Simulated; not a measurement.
Structures of B2W: which is lowest?

Plane-wave DFT with scalar-relativistic PAW potentials, cutoff 420 eV, Γ-centred meshes chosen by cell and gap, Gaussian smearing with energies taken to zero width. Every cell was relaxed (cell and atoms) in a run of its own, within the symmetry of its start. Functional: PBEsol.

Relaxed structures (starts from databases or built by putting these elements on another compound's sites):
A. P6_3/mmc, 12 atoms in the computed cell, a = 3.000 Å, c = 13.942 Å; sites (symmetry × multiplicity) B -6m2 × 2 + -6m2 × 2 + 3m. × 4, W 3m. × 4; start: database
B. P6_3/mmc, 6 atoms in the computed cell, a = 2.911 Å, c = 7.708 Å; sites (symmetry × multiplicity) W -6m2 × 2, B 3m. × 4; start: built
C. P6/mmm, 3 atoms in the computed cell, a = 3.010 Å, c = 3.317 Å; sites (symmetry × multiplicity) B -6m2 × 2, W 6/mmm × 1; start: database

**Question.** Rank them by energy. Could pressure change the order?

**Answer.**
| structure | group | E − E(lowest) (meV/atom) | V (Å³/atom) | gap on mesh (eV) |
| --- | --- | --- | --- | --- |
| B | P6_3/mmc | 0.0 | 9.43 | 0.00 |
| A | P6_3/mmc | 13.0 | 9.06 | 0.00 |
| C | P6/mmm | 262 | 8.67 | 0.00 |

B is lowest, 13 meV/atom under A. A is denser by 0.37 Å³/atom, so pressure favours it: ΔE/ΔV, with ΔE in eV and 1 eV/Å³ = 160.2 GPa, gives about 6 GPa for equal enthalpy if both cells were rigid, a rough figure since the two compress differently. Other structures may lie lower than all of these, and vibrations aren't counted.

Spin-orbit coupling is left out, which matters for the bands of heavy elements.

Run times: 3 timed runs behind this (PBEsol cell relaxation; inputs of 3 to 12 atoms) took 27 to 35 s of wall time each, on 1 to 4 threads of Arm Neoverse V1 or Arm Neoverse V2. Launch command of the longest: `dft run input.yaml --threads 1 --pin off --max-ram 2560MiB --backend cpu --events-out ev --progress --plain --runs-dir out`. The hosts were shared, so the times are rough. The program was a development build.
